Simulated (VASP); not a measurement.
# GaS in VASP: notebook

One slab, GaS, is run at these levels: PBE+D3(BJ); tasks: relaxation of cell and atoms.

Everything below comes from runs of VASP 6.6.1. Logs are shortened: lines on timing, memory, paths and dates and some standing lists are left out, and cuts for length are marked.

### 1 Starting point

The cell holds a slab with vacuum, 4 atoms: a = 3.585 Å, b = 3.585 Å, c = 22.650 Å, α = 90.00°, β = 90.00°, γ = 120.00°.

### 2 Relaxation of cell and atoms, PBE+D3(BJ)

Input file INCAR:

```
PREC     = Accurate       # precision mode
ENCUT    = 600            # plane-wave cutoff, eV
EDIFF    = 1E-6           # SCF threshold, eV
ISMEAR   = 0              # smearing method
SIGMA    = 0.03           # smearing width, eV
LREAL    = False          # projectors in reciprocal space
LASPH    = True           # aspherical terms in the spheres
NELM     = 80             # most SCF steps
ALGO     = Normal         # electronic algorithm
ISIF     = 3              # what is computed and relaxed
LWAVE    = False          # write WAVECAR
LCHARG   = False          # write CHGCAR
GGA      = PE             # functional
IVDW     = 12             # dispersion correction
IBRION   = 2              # ionic algorithm
NSW      = 90             # ionic steps
EDIFFG   = -0.01          # ionic threshold
LATTICE_CONSTRAINTS= .TRUE. .TRUE. .FALSE.
KPAR     = 4
```

Input file KPOINTS:

```
Automatic mesh
0
Gamma
  12 12 1
```

Input file POSCAR:

```
GaS
1.0
    3.5850000000      0.0000000000      0.0000000000
   -1.7925000000      3.1047010700      0.0000000000
    0.0000000000      0.0000000000     22.6500000000
S Ga
2 2
Direct
    0.3333333300      0.6666666700      0.3973509900
    0.3333333300      0.6666666700      0.6026490100
    0.6666666700      0.3333333300      0.4452538600
    0.6666666700      0.3333333300      0.5547461400
```

Potentials or basis: VASP PAW PBE potentials, release 64 (S, Ga_d).

On the command line:

```console
cat potpaw_PBE.64/S/POTCAR potpaw_PBE.64/Ga_d/POTCAR > POTCAR
mpirun -np 4 vasp_std > vasp.out
```

OUTCAR:

```text
PREC = Accurate
   ENCUT = 600
   EDIFF = 1E-6
   ISMEAR = 0
   LREAL = False
   LASPH = True
   NELM = 80
   ISIF = 3
   GGA = PE
   IVDW = 12
   IBRION = 2
   NSW = 90
   EDIFFG = -0.01
 IVDW          = 12

 ion  position               nearest neighbor table
   1  0.333  0.667  0.397-   3 2.34   3 2.34   3 2.34
   2  0.333  0.667  0.603-   4 2.34   4 2.34   4 2.34
   3  0.667  0.333  0.445-   1 2.34   1 2.34   1 2.34   4 2.48
   4  0.667  0.333  0.555-   2 2.34   2 2.34   2 2.34   3 2.48

  LATTYP: Found a hexagonal cell.
 ALAT       =     3.5850000000
 C/A-ratio  =     6.3179916318

  Lattice vectors:

 A1 = (   3.5850000000,   0.0000000000,   0.0000000000)
 A2 = (  -1.7925000000,   3.1047010700,   0.0000000000)
 A3 = (   0.0000000000,   0.0000000000,  22.6500000000)

Analysis of symmetry for initial positions (statically):
=====================================================================
 Subroutine PRICEL returns:
 Original cell was already a primitive cell.

 Routine SETGRP: Setting up the symmetry group for a
 hexagonal supercell.

 Subroutine GETGRP returns: Found 12 space group operations
 (whereof 12 operations were pure point group operations)
 out of a pool of 24 trial point group operations.

The static configuration has the point symmetry D_3h.

Analysis of symmetry for dynamics (positions and initial velocities):
=====================================================================
 Subroutine PRICEL returns:
 Original cell was already a primitive cell.

 Routine SETGRP: Setting up the symmetry group for a
 hexagonal supercell.

 Subroutine GETGRP returns: Found 12 space group operations
 (whereof 12 operations were pure point group operations)
 out of a pool of 24 trial point group operations.

The dynamic configuration has the point symmetry D_3h.

 Subroutine INISYM returns: Found 12 space group operations
 (whereof 12 operations are pure point group operations),
 and found     1 'primitive' translations

----------------------------------------------------------------------------------------

                                     Primitive cell

  volume of cell :     252.1025

  direct lattice vectors                    reciprocal lattice vectors
     3.585000000  0.000000000  0.000000000     0.278940028  0.161046100  0.000000000
    -1.792500000  3.104701070  0.000000000     0.000000000  0.322092201  0.000000000
     0.000000000  0.000000000 22.650000000     0.000000000  0.000000000  0.044150110

  length of vectors
     3.585000000  3.584999998 22.650000000     0.322092200  0.322092201  0.044150110

  position of ions in fractional coordinates (direct lattice)
     0.333333330  0.666666670  0.397350990
     0.333333330  0.666666670  0.602649010
     0.666666670  0.333333330  0.445253860
     0.666666670  0.333333330  0.554746140

  ion indices of the primitive-cell ions
   primitive index   ion index
                 1           1
                 2           2
                 3           3
                 4           4

----------------------------------------------------------------------------------------

 KPOINTS: Automatic mesh

Automatic generation of k-mesh.
 Grid dimensions read from file:
 generate k-points for:   12   12    1

 Generating k-lattice:

  Cartesian coordinates                     Fractional coordinates (reciprocal lattice)
     0.023245002  0.013420508  0.000000000     0.083333333  0.000000000  0.000000000
     0.000000000  0.026841017  0.000000000     0.000000000  0.083333333  0.000000000
     0.000000000  0.000000000  0.044150110     0.000000000  0.000000000  1.000000000

  Length of vectors
     0.026841017  0.026841017  0.044150110

  Shift w.r.t. Gamma in fractional coordinates (k-lattice)
     0.000000000  0.000000000  0.000000000

 Subroutine IBZKPT returns following result:
 ===========================================

 Found     19 irreducible k-points:

 Following reciprocal coordinates:
            Coordinates               Weight
  0.000000  0.000000  0.000000      1.000000
  0.083333  0.000000  0.000000      6.000000
  0.166667  0.000000  0.000000      6.000000
  0.250000  0.000000  0.000000      6.000000
  0.333333  0.000000  0.000000      6.000000
  0.416667  0.000000  0.000000      6.000000
[... 11 lines left out ...]
  0.333333  0.250000  0.000000     12.000000
  0.333333  0.333333  0.000000      2.000000
   k-points           NKPTS =     19   k-points in BZ     NKDIM =     19   number of bands    NBANDS=     23
   number of dos      NEDOS =    301   number of ions     NIONS =      4
   total plane-waves  NPLWV = 172800
   dimension x,y,z NGX =    30 NGY =   30 NGZ =  192
   dimension x,y,z NGXF=    60 NGYF=   60 NGZF=  384
   ions per type =               2   2
   NGX,Y,Z   is equivalent  to a cutoff of  13.91, 13.91, 14.09 a.u.
   NGXF,Y,Z  is equivalent  to a cutoff of  27.82, 27.82, 28.18 a.u.
 SYSTEM =  unknown system
   PREC   = accura    normal or accurate (medium, high low for compatibility)
   ISTART =      0    job   : 0-new  1-cont  2-samecut
   ICHARG =      2    charge: 1-file 2-atom 10-const
   ISPIN  =      1    spin polarized calculation?
   LNONCOLLINEAR =      F non collinear calculations
   LSORBIT =      F    spin-orbit coupling
   LASPH  =      T    aspherical Exc in radial PAW
   ENCUT  =  600.0 eV  44.10 Ry    6.64 a.u.   7.16  7.16 45.24*2*pi/ulx,y,z
   NELM   =     80;   NELMIN=  2; NELMDL= -5     # of ELM steps
   EDIFF  = 0.1E-05   stopping-criterion for ELM
   LREAL  =      F    real-space projection
   EDIFFG = -.1E-01   stopping-criterion for IOM
   NSW    =     90    number of steps for IOM
   IBRION =      2    ionic relax: 0-MD 1-quasi-New 2-CG
   NFREE  =      1    steps in history (QN), initial steepest desc. (CG)
   ISIF   =      3    stress and relaxation
   ISYM   =      2    0-nonsym 1-usesym 2-fastsym
   POTIM  = 0.5000    time-step for ionic-motion
   TEBEG  =    0.0;   TEEND  =   0.0 temperature during run
   PSTRESS=    0.0 pullay stress
   NELECT =      38.0000    total number of electrons
   NUPDOWN=      -1.0000    fix difference up-down
   EMIN   =  10.00;   EMAX   =-10.00  energy-range for DOS
   EFERMI =   0.00;   METHOD = LEGACY
   ISMEAR =     0;   SIGMA  =   0.03  broadening in eV -4-tet -1-fermi 0-gaus
   EFERMI_NEDOS =   21; number of points for ismear=-14 and -15
   IALGO  =     38    algorithm
   IMIX   =      4    mixing-type and parameters
     AMIX     =   0.40;   BMIX     =  1.00
     AMIX_MAG =   1.60;   BMIX_MAG =  1.00
  volume/ion in A,a.u.               =      63.03       425.32
  Fermi-wavevector in a.u.,A,eV,Ry     =   0.871252  1.646427 10.327904  0.759080
  Thomas-Fermi vector in A             =   1.990333
   LORBIT       =      0    0 simple, 1 ext, 2 COOP (PROOUT), +10 PAW based schemes
   GGA     = PE    functional components
   LHFCALC =     F    Hartree Fock is set to
   AEXX    =    0.0000 exact exchange contribution
   IVDW    =    12    specifies the selected vdW correction
   LEPSILON=     F    determine dielectric tensor
   LRPA    =     F    only Hartree local field effects (RPA)
 conjugate gradient relaxation of ions
 non-spin polarized calculation
 Gauss-broadening in eV      SIGMA  =   0.03
  energy-cutoff  :      600.00
  volume of cell :      252.10
 maximum number of plane-waves:      8469
 NGX is ok and might be reduce to    30
   NGX = 15   NGY = 15   NGZ = 91

--------------------------------------- Ionic step        1  -------------------------------------------

 number of electron      37.9999997 magnetization

 Free energy of the ion-electron system (eV)
  ---------------------------------------------------
  ext. energy  EPLUGINS =         0.00000000
  ---------------------------------------------------
  free energy    TOTEN  =       -16.64844343 eV

  energy without entropy =      -16.64844343  energy(sigma->0) =      -16.64844343

------------------------ aborting loop because EDIFF is reached ----------------------------------------

 Edisp (eV)   -0.84082

 E8    (eV) :    -0.3702

  FORCE on cell =-STRESS in cart. coord.  units (eV):
  Direction    XX          YY          ZZ          XY          YZ          ZX
  --------------------------------------------------------------------------------------
  -------------------------------------------------------------------------------------
  Total       0.26397     0.26397    -0.27458     0.00000     0.00000    -0.00000
  in kB       1.67757     1.67757    -1.74503     0.00000     0.00000    -0.00000
  external pressure =        0.54 kB  Pullay stress =        0.00 kB
[... 103 lines left out ...]
  FREE ENERGIE OF THE ION-ELECTRON SYSTEM (eV)
  ---------------------------------------------------
  free  energy   TOTEN  =       -17.4925973098 eV

  energy  without entropy=      -17.4925973098  energy(sigma->0) =      -17.49259731

[... ionic steps 4 to 10 ...]

--------------------------------------- Ionic step       11  -------------------------------------------

 number of electron      37.9999995 magnetization

------------------------ aborting loop because EDIFF is reached ----------------------------------------

 Edisp (eV)   -0.84159

 E8    (eV) :    -0.3707
[... 73 lines left out ...]
  energy  without entropy=      -17.4932156669  energy(sigma->0) =      -17.49321567

--------------------------------------- Ionic step       13  -------------------------------------------

 number of electron      37.9999994 magnetization

 Free energy of the ion-electron system (eV)
  ---------------------------------------------------
  ext. energy  EPLUGINS =         0.00000000
  ---------------------------------------------------
  free energy    TOTEN  =       -16.65223812 eV

  energy without entropy =      -16.65223812  energy(sigma->0) =      -16.65223812

 E-fermi :  -2.8766     XC(G=0):  -3.6516

 val. band max:       -3.0248597827   @ k =   0.0833   0.0833   0.0000
 cond. band min:      -0.4626435960   @ k =   0.5000   0.0000   0.0000
 fundamental gap:      2.5622161867
 Fermi energy:        -2.8765957406

 k-point     1 :       0.0000    0.0000    0.0000
  band No.  band energies     occupation
      1     -17.2532      2.00000
      2     -17.1279      2.00000
      3     -17.1279      2.00000
      4     -17.0734      2.00000
      5     -17.0734      2.00000
      6     -17.0448      2.00000
[... 518 lines left out ...]
  FREE ENERGIE OF THE ION-ELECTRON SYSTEM (eV)
  ---------------------------------------------------
  free  energy   TOTEN  =       -17.4932587135 eV

  energy  without entropy=      -17.4932587135  energy(sigma->0) =      -17.49325871

 reached required accuracy - stopping structural energy minimisation
```

Wall time 6.8 min (4 MPI ranks of Intel Xeon Platinum 8488C (Sapphire Rapids), shared host); peak memory 0.53 GiB.

What came out:

* Free energy: -17.4933 eV
* Relaxed volume: 63.17 Å³/atom
* Relaxed cell: a = 3.589 Å, b = 3.589 Å, c = 22.650 Å, α = 90.00°, β = 90.00°, γ = 120.00°
* Space group after relaxing (to 0.05 Å): P-6m2 (No. 187)
* Energy gained by relaxing: 1.0 meV/atom
* Ionic steps: 13
* Largest force after relaxing: 0.003 eV/Å
* Band gap on the k mesh: 2.56 eV, indirect (least direct gap 2.74 eV)
* Dispersion energy per atom: -0.210 eV

Forces on the atoms (eV/Å):
```
S    0.000  0.000  0.003
S    0.000  0.000 -0.003
Ga   0.000  0.000  0.002
Ga   0.000  0.000 -0.002
```

The path:
| step | energy change (eV) | largest force (eV/Å) | pressure (GPa) | volume (Å³) |
| --- | --- | --- | --- | --- |
| 1 | 0.0000 | 0.2813 | 0.05 | 252.10 |
| 2 | -0.0024 | 0.1057 | -0.23 | 253.71 |
| 3 | -0.0033 | 0.0421 | -0.10 | 253.15 |
| 4 | -0.0033 | 0.0395 | -0.11 | 253.17 |
| 5 | -0.0037 | 0.0316 | -0.02 | 252.61 |
| 6 | -0.0038 | 0.0311 | -0.05 | 252.54 |
| 7 | -0.0038 | 0.0292 | -0.04 | 252.41 |
| 8 | -0.0038 | 0.0256 | 0.01 | 252.15 |
| 9 | -0.0038 | 0.0273 | -0.02 | 252.28 |
| 10 | -0.0038 | 0.0271 | -0.02 | 252.26 |
| 11 | -0.0039 | 0.0159 | -0.02 | 252.34 |
| 12 | -0.0039 | 0.0222 | 0.00 | 252.46 |
| 13 | -0.0040 | 0.0034 | 0.00 | 252.69 |

Final structure:
```xyz
4
Lattice="3.5892 0.0000 0.0000 -1.7946 3.1083 0.0000 0.0000 0.0000 22.6500" Properties=species:S:1:pos:R:3 pbc="T T T"
S     0.0000    2.0722    9.0044
S     0.0000    2.0722   13.6456
Ga    1.7946    1.0361   10.0993
Ga    1.7946    1.0361   12.5507
```

Levels at points of the mesh, in eV from the valence-band top:
```csv
k point,band 17,band 18,band 19,band 20,band 21,band 22
"(0.00, 0.00, 0.00)",-0.70,-0.70,-0.10,2.64,3.70,5.43
"(0.50, 0.00, 0.00)",-1.88,-1.83,-1.19,2.56,2.80,4.65
```

### 3 Relaxation of cell and atoms, PBE+D3(BJ)

This run uses another cell than the first one, of 63.17 Å³/atom, 1.002 times its volume.

INCAR, as its differences from that of step 2:

```diff
@@ -2,3 +2,3 @@
 ENCUT    = 600            # plane-wave cutoff, eV
-EDIFF    = 1E-6           # SCF threshold, eV
+EDIFF    = 1E-7           # SCF threshold, eV
 ISMEAR   = 0              # smearing method
@@ -16,3 +16,3 @@
 NSW      = 90             # ionic steps
-EDIFFG   = -0.01          # ionic threshold
+EDIFFG   = -0.005         # ionic threshold
 LATTICE_CONSTRAINTS= .TRUE. .TRUE. .FALSE.
```

KPOINTS is that of step 2.

Input file POSCAR:

```
GaS                                     
1.0
    3.5891713201      0.0000000000      0.0000000000
   -1.7945856600      3.1083135391      0.0000000000
    0.0000000000      0.0000000000     22.6500000000
  S               Ga            
     2     2
Direct
     0.3333333300000021    0.6666666699999979    0.3975435695502986
     0.3333333300000021    0.6666666699999979    0.6024564304497012
     0.6666666699999979    0.3333333300000021    0.4458841951953111
     0.6666666699999979    0.3333333300000021    0.5541158048046889
```

Potentials or basis: VASP PAW PBE potentials, release 64 (S, Ga_d).

On the command line:

```console
cat potpaw_PBE.64/S/POTCAR potpaw_PBE.64/Ga_d/POTCAR > POTCAR
mpirun -np 4 vasp_std > vasp.out
```

Run time: 2.5 min. Hardware: 4 MPI ranks of Intel Xeon Platinum 8488C (Sapphire Rapids), shared host; peak memory 0.48 GiB.

The run converged. Its results:

```
Free energy                  : -17.4933 eV
Largest force after relaxing : 0.004 eV/Å
Band gap on the k mesh       : 2.56 eV, indirect (least direct gap 2.74 eV)
Dispersion energy per atom   : -0.210 eV
```

Forces on the atoms (eV/Å):
```
S    0.000  0.000  0.004
S    0.000  0.000 -0.004
Ga   0.000  0.000  0.003
Ga   0.000  0.000 -0.003
```

Final structure:
```yaml
crystal:
  lattice:
    - [3.58917, 0.00000, 0.00000]
    - [-1.79459, 3.10831, 0.00000]
    - [0.00000, 0.00000, 22.65000]
  atoms:
    - { symbol: S, position: [0.33333, 0.66667, 0.39754] }
    - { symbol: S, position: [0.33333, 0.66667, 0.60246] }
    - { symbol: Ga, position: [0.66667, 0.33333, 0.44588] }
    - { symbol: Ga, position: [0.66667, 0.33333, 0.55412] }
```

Levels at points of the mesh, in eV from the valence-band top:
```
           k point  band 15  band 16  band 17  band 18  band 19  band 20  band 21  band 22  band 23
(0.00, 0.00, 0.00)    -0.79    -0.79    -0.70    -0.70    -0.10     2.64     3.70     5.43     5.43
(0.50, 0.00, 0.00)    -3.03    -2.09    -1.88    -1.83    -1.19     2.56     2.80     4.65     4.88
```

Caveat: the relaxation stopped at its first step, so nothing moved. PBE gaps usually lie below the measured ones, often by a third to a half.

(Continued in part 2 of 2.)
